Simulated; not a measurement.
**Run record: Fe₂B**

The cell (6 atoms) is Fe₂B in the coordinates of a database entry, unrelaxed (space group I-42m). Forces or pressure are large there, so the entry is far from the computed equilibrium and may be faulty or of a sample under other conditions. Source: COD entry 1010030, which need not be the ambient phase.

All numbers below come from DFT, PBE, PAW, plane waves, scalar-relativistic.

Input file:

```yaml
crystal:
  lattice:
    - [-2.539, 2.539, 2.1115]
    - [2.539, -2.539, 2.1115]
    - [2.539, 2.539, -2.1115]
  atoms:
    - { symbol: Fe, position: [0.3667, 0.3667, 0.3334], spin: 4.0 }
    - { symbol: Fe, position: [0.6333, 0.9667, 0.0], spin: 4.0 }
    - { symbol: Fe, position: [0.0333, 0.0333, 0.6666], spin: 4.0 }
    - { symbol: Fe, position: [0.9667, 0.6333, 0.0], spin: 4.0 }
    - { symbol: B, position: [0.0, 0.0, 0.0] }
    - { symbol: B, position: [0.5, 0.5, 0.0] }
magnetization:
  spin_polarized: true
hamiltonian:
  xc: pbe
  pseudopotentials: { kind: paw }
basis:
  ecutwfc: 420
kpoints:
  mp_grid: { grid: [6, 6, 6] }
scf:
  occupations: { method: fermi_dirac, width: 0.1 }
  lower_state_search: "off"
  algorithm: density_mixing
  mixing: { spin_hold: "off" }
output:
  forces: true
  stress: true
```

What the program printed (shortened):

```
Pseudopotentials: kind: paw
Pseudopotential: Fe, paw, valence charge 16, recommended cutoff 420 eV (normal), Fe.paw
Pseudopotential: B, paw, valence charge 3, recommended cutoff 420 eV (normal), B.paw
Functional definition: PBE
Crystal: 6 atoms, lattice volume = 54.447 Å³
Basis set: ecut = 420 eV, 1023 PW (Γ), exchange–correlation on 60×60×60 points (8 copies of the dense FFT grid, shifted against one another)
Bands: 52, of which v1, the nominal top of the filled ones, is band 35 counted from 1 (34 counted from 0)
Symmetry: 8 space group operations
Space group: I-42m (ITA 121), of the structure as read, at distance tolerance 3.8e-5 Å
Magnetic group: BNS 121.327 (UNI 987), of the structure as read, at distance tolerance 3.8e-5 Å
k-points: 30 of 216 (time reversal used)
Non-local potential: Fe, projectors of the file, l = 0: 3, l = 1: 2, l = 2: 3, l = 3: 1
Non-local potential: B, projectors of the file, l = 0: 2, l = 1: 2, l = 2: 1
Initial density: superposition of atomic densities (chi_scale 0.1, normalization cell)
Starting moments: Σ|m| = 16 μB on 4 of 6 sites
Initial wavefunctions: pseudopotential atomic-orbital guess
Functional: x = pbe(κ = 0.804, μ = 0.2195149727645171), c = pbe(β = 0.06672455060314922)
SCF iter   1: F=—  HF=-18223.319679 eV  |F-HF|=—  |Δ(HF+E_count)|=         —  Δρ=2.19e-1 (↑2.19e-1 ↓1.77e-1)  dr2=3.01e1  dr2_m=1.55e1  M=8.213 μB ∫|m|=8.759 μB  β_m=0.30  ethr=3.10e-3  ⟨swp⟩=6.6  Hψ=12245  notcnv=0  defer=10
preconditioner: auto → Kerker (q_TF=auto, 2.845 Å⁻¹)  [metal: Δε(μ)=0.006 eV  Ē_g=11.698 eV  σ=0.100 eV  W_gap=0.01  n_scr=16 (ndim 8)  ℏωp=31.0 eV  f_vac=0.000  D(μ)=4.55/eV (n_scr^D=54)]
spin=Collinear: Kerker preconditioning applied to the charge; magnetization (m = ρ↑ − ρ↓) channel mixes plain (no charge-response kernel on spin).
SCF iter   2: F=—  HF=-18220.278843 eV  |F-HF|=—  |Δ(HF+E_count)|=    3.04e0  Δρ=1.53e-1 (↑1.49e-1 ↓1.53e-1)  dr2=1.39e1  dr2_m=9.75e0  M=7.484 μB ∫|m|=8.136 μB  β_m=0.65  ethr=3.10e-3  ⟨swp⟩=3.0  Hψ=5748  notcnv=0  defer=281
SCF iter   3: F=—  HF=-18219.591442 eV  |F-HF|=—  |Δ(HF+E_count)|=   6.87e-1  Δρ=9.28e-2 (↑9.28e-2 ↓2.11e-2)  dr2=3.63e0  dr2_m=9.23e-1  M=5.555 μB ∫|m|=6.304 μB  β_m=0.59  ethr=3.10e-3  ⟨swp⟩=4.2  Hψ=7744  notcnv=0  defer=317
SCF iter   4: F=—  HF=-18218.660218 eV  |F-HF|=—  |Δ(HF+E_count)|=   9.31e-1  Δρ=2.64e-2 (↑7.18e-3 ↓2.64e-2)  dr2=3.57e-1  dr2_m=9.82e-2  M=5.121 μB ∫|m|=5.867 μB  β_m=0.70  ethr=3.10e-3  ⟨swp⟩=3.5  Hψ=6549  notcnv=0  defer=372
SCF iter   5: F=—  HF=-18218.621251 eV  |F-HF|=—  |Δ(HF+E_count)|=   3.90e-2  Δρ=8.83e-3 (↑8.83e-3 ↓6.06e-3)  dr2=2.90e-2  dr2_m=2.06e-2  M=4.825 μB ∫|m|=5.442 μB  β_m=0.85  ethr=5.10e-4  ⟨swp⟩=2.2  Hψ=4393  notcnv=0  defer=379
SCF iter   6: F=—  HF=-18218.630552 eV  |F-HF|=—  |Δ(HF+E_count)|=   9.30e-3  Δρ=5.96e-3 (↑5.96e-3 ↓1.52e-3)  dr2=1.63e-2  dr2_m=3.60e-3  M=4.649 μB ∫|m|=5.187 μB  β_m=0.93  ethr=4.15e-5  ⟨swp⟩=2.0  Hψ=4609  notcnv=0  defer=379
SCF iter   7: F=—  HF=-18218.629021 eV  |F-HF|=—  |Δ(HF+E_count)|=   1.53e-3  Δρ=6.81e-4 (↑4.23e-4 ↓6.81e-4)  dr2=2.57e-4  dr2_m=1.89e-5  M=4.569 μB ∫|m|=5.076 μB  β_m=0.90  ethr=2.33e-5  ⟨swp⟩=2.7  Hψ=4883  notcnv=0  defer=379
SCF iter   8: F=—  HF=-18218.629190 eV  |F-HF|=—  |Δ(HF+E_count)|=   1.70e-4  Δρ=5.37e-4 (↑4.13e-4 ↓5.37e-4)  dr2=3.00e-4  dr2_m=3.67e-6  M=4.567 μB ∫|m|=5.071 μB  β_m=0.95  ethr=3.67e-7  ⟨swp⟩=2.0  Hψ=4880  notcnv=0  defer=379
SCF iter   9: F=—  HF=-18218.629159 eV  |F-HF|=—  |Δ(HF+E_count)|=   3.17e-5  Δρ=1.53e-4 (↑1.53e-4 ↓7.50e-5)  dr2=1.30e-5  dr2_m=1.77e-6  M=4.561 μB ∫|m|=5.064 μB  β_m=0.93  ethr=3.67e-7  ⟨swp⟩=2.0  Hψ=3842  notcnv=0  defer=379
SCF iter  10: F=—  HF=-18218.629145 eV  |F-HF|=—  |Δ(HF+E_count)|=   1.41e-5  Δρ=5.87e-5 (↑5.87e-5 ↓2.97e-5)  dr2=2.57e-6  dr2_m=1.85e-7  M=4.559 μB ∫|m|=5.062 μB  β_m=0.96  ethr=1.86e-8  ⟨swp⟩=2.0  Hψ=3685  notcnv=0  defer=379
SCF iter  11: F=-18218.629144 eV  HF=-18218.629144 eV  |F-HF|=4.26e-8  |Δ(HF+E_count)|=   2.80e-7  Δρ=5.81e-6 (↑5.79e-6 ↓5.81e-6)  dr2=8.63e-8  dr2_m=1.90e-9  M=4.559 μB ∫|m|=5.061 μB  ethr=1.43e-10  ⟨swp⟩=4.1  Hψ=12194  notcnv=0
SCF 1 converged in 11 iterations: F = -18218.629144 eV  dr2 = 8.63e-8
  greatest PAW one-centre occupation: 1.005 electrons in one spin orbital (limit 2), on the Fe atom at site 2 (counted from 0), in its partial waves of l = 1
SCF converged after 11 iterations
Magnetization: 4.5588 μB (37.2794 up, 32.7206 down)
Absolute magnetization: 5.0624 μB (∫|ρ↑−ρ↓|, with the PAW one-centre terms)
Spin contamination: 0.0624 ħ² per cell (⟨S²⟩ above its minimum at these occupations)
Per-site moments (μB) at R_I (Å): [(0.9287, 0.6043), (0.9287, 0.6043), (0.9287, 0.6043), (0.9287, 0.6043), (-0.0299, 0.6043), (-0.0508, 0.7190)]
Free energy (F): -18218.629144 eV
Harris-Foulkes:  -18218.629144 eV  (|F-HF|=4.26e-8)
Internal energy: -18218.475684 eV  (E = F + TS)
E sigma→0 (E₀):  -18218.552414 eV
Entropy (-TS):   -0.153461 eV (-25.577 meV/atom)
Fermi energy:    17.893993 eV
--- Per-component energies (eV) ---
  E_band       = -847.499425
  E_kinetic    = 1578.415767
  E_local      = -9772.449444  (includes V_loc(G=0)·N_el)
  E_nonlocal   = 913.485058
  E_hartree    = 4181.888468
  E_xc         = -551.658758
  E_vxc        = -704.373286  (∫ρ·V_xc dr)
  E_paw        = -5637.585502  (= ΣΔE_a)
  E_vpaw       = -1226.378506  (= ΣTr[D̂ρ^β])
  E_aug_tail   = 0.003976  (compensation charges beyond the density's cutoff)
  E_ewald      = -8930.575248
  E_smearing   = -0.153461  (= −TS)
  E_closure    = -0.000000  (closes the sum)
  Σ components = -18218.629144   (vs F -18218.629144, Δ=0.00e0)
--- Forces (eV/Å), atoms counted from 1 ---
  atom   1  Fe    10.66997216    10.66997216     7.10374290
  atom   2  Fe    10.66997216   -10.66997216    -7.10374290
  atom   3  Fe   -10.66997216   -10.66997216     7.10374290
  atom   4  Fe   -10.66997216    10.66997216    -7.10374290
  atom   5  B     -0.00000000     0.00000000     0.00000000
  atom   6  B      0.00000000     0.00000000    -0.00000000
  max |Σ_I F_I| component: 1.83e-15 eV/Å
--- Stress (GPa, compression-positive) ---
       97.040397       0.000000       0.000000
        0.000000      97.040397       0.000000
        0.000000      -0.000000     158.962268
  P = ⅓ Tr σ = 117.6810 GPa (1176.810 kbar)
```

Among 15 converged runs of this cell from various starts and settings, this end is the lowest found. Sign patterns typed on Fe1 Fe2 Fe3 Fe4: ++++, +--+, +-++, +++-, +000; other orders that fit weren't typed.

The mesh is too coarse to rank close states of a metal with certainty: differences of some tens of meV/atom may change, at times in sign.

The run took 11 s on 2 threads of Arm Neoverse V1 (shared host), peak memory 0.38 GiB.
